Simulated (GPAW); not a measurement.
Runs of GPAW 26.7.0 on MoS2. The cell holds a slab with vacuum, 3 atoms: a = 3.184 Å, b = 3.184 Å, c = 17.335 Å, α = 90.00°, β = 90.00°, γ = 120.00°. 

```csv
task,level,potentials or basis,U,cell,k mesh,cutoff (eV),smearing,maxiter,band path,band points,response ecut,frequency,mesh quality,gap on the mesh (eV),V0 of scaled cells (Å³/atom),relaxed volume (Å³/atom),B0 (GPa),largest force (eV/Å)
equation of state,LDA,"the program's PAW data sets (release 1.2.1) made for this functional, pw",-,as given,8 × 8 × 2,600,fermi-dirac 0.05 eV,150,-,-,-,-,not flagged,-,48.67,-,57,-
band structure,PBEsol+U,"PAW data sets generated in the run's folder for this functional, pw",Mo d U = 6 eV,as given,8 × 8 × 2,600,fermi-dirac 0.05 eV,150,"GMKGALHA,LM,KH",80,-,-,not flagged,-,-,-,-,0.02
single point,r2SCAN,"GPAW PAW data sets (gpaw-data 1.2.1), pw",-,as given,8 × 8 × 2,500,fermi-dirac 0.05 eV,120,-,-,-,-,not flagged,1.84,-,-,-,0.02
relaxation of cell and atoms,PBEsol+D3(BJ),"PAW data sets generated in the run's folder for this functional, pw",-,relaxed,7 × 7 × 2,600,fermi-dirac 0.05 eV,150,-,-,-,-,not flagged,2.16,-,48.67,-,0.01
dielectric tensor,LDA,"the program's PAW data sets (release 1.2.1) made for this functional, pw",-,as given,8 × 8 × 2,450,fermi-dirac 0.001 eV,150,-,-,80 eV,-,not flagged,1.75,-,-,-,-
relaxation of cell and atoms,PBEsol,"PAW data sets generated in the run's folder for this functional, pw",-,relaxed,7 × 7 × 2,600,fermi-dirac 0.05 eV,150,-,-,-,-,not flagged,2.10,-,(b),-,0.01
equation of state,PBEsol,"PAW data sets generated in the run's folder for this functional, pw",-,as given,10 × 10 × 2,600,fermi-dirac 0.05 eV,150,-,-,-,-,not flagged,-,49.61,-,(c),-
relaxation of cell and atoms,PBEsol+D3,"PAW data sets generated in the run's folder for this functional, pw",-,relaxed,7 × 7 × 2,600,fermi-dirac 0.05 eV,150,-,-,-,-,not flagged,2.13,-,(d),-,0.01
band structure,r2SCAN,"GPAW PAW data sets (gpaw-data 1.2.1), pw",-,as given,8 × 8 × 2,600,fermi-dirac 0.05 eV,150,"GMKGALHA,LM,KH",80,-,-,not flagged,1.84,-,-,-,(a)
band structure,LDA,"the program's PAW data sets (release 1.2.1) made for this functional, pw",-,as given,8 × 8 × 2,600,fermi-dirac 0.05 eV,150,"GMKGALHA,LM,KH",80,-,-,not flagged,1.75,-,-,-,0.44
relaxation of cell and atoms,PBEsol+D3(BJ)+ATM,"PAW data sets generated in the run's folder for this functional, pw",-,relaxed,7 × 7 × 2,600,fermi-dirac 0.05 eV,150,-,-,-,-,not flagged,2.16,-,48.70,-,0.01
```

Alike in all rows: no spin polarisation.

Q: Fill in the values left out.

A: (a) 0.03; (b) 49.36; (c) 54; (d) 48.99.

Caveats: the real-space grid changes only in steps as the cell moves (some runs); the cell was scaled at fixed shape and fractional positions, which overstates the stiffness of a crystal with free parameters, most of all of layers and chains (some runs); the PAW data sets were made with another functional, which shifts forces and pressure a little (some runs); the cutoff is short for stress and forces, so pressures can be off by a GPa or more (some runs); the long-wavelength limit can be off by several per cent where d states take part (some runs).

A k mesh can miss the band edges, and the runs leave out spin-orbit coupling on Mo.

Not every run made on this cell is shown here.

Run times: 11 timed runs behind this (inputs of 3 atoms) took 1.8 to 16 min of wall time each (median 3.1 min), on one thread of various Arm Neoverse and Intel Xeon processors. For example: r2SCAN single point, 1.8 min; PBEsol+D3 cell relaxation, 1.9 min; PBEsol+D3(BJ) cell relaxation, 2 min; LDA band structure, 3.6 min; LDA equation of state, 4.7 min; r2SCAN band structure, 12 min. Each time covers all that its run computed. The hosts were shared with other jobs, which can slow a run.
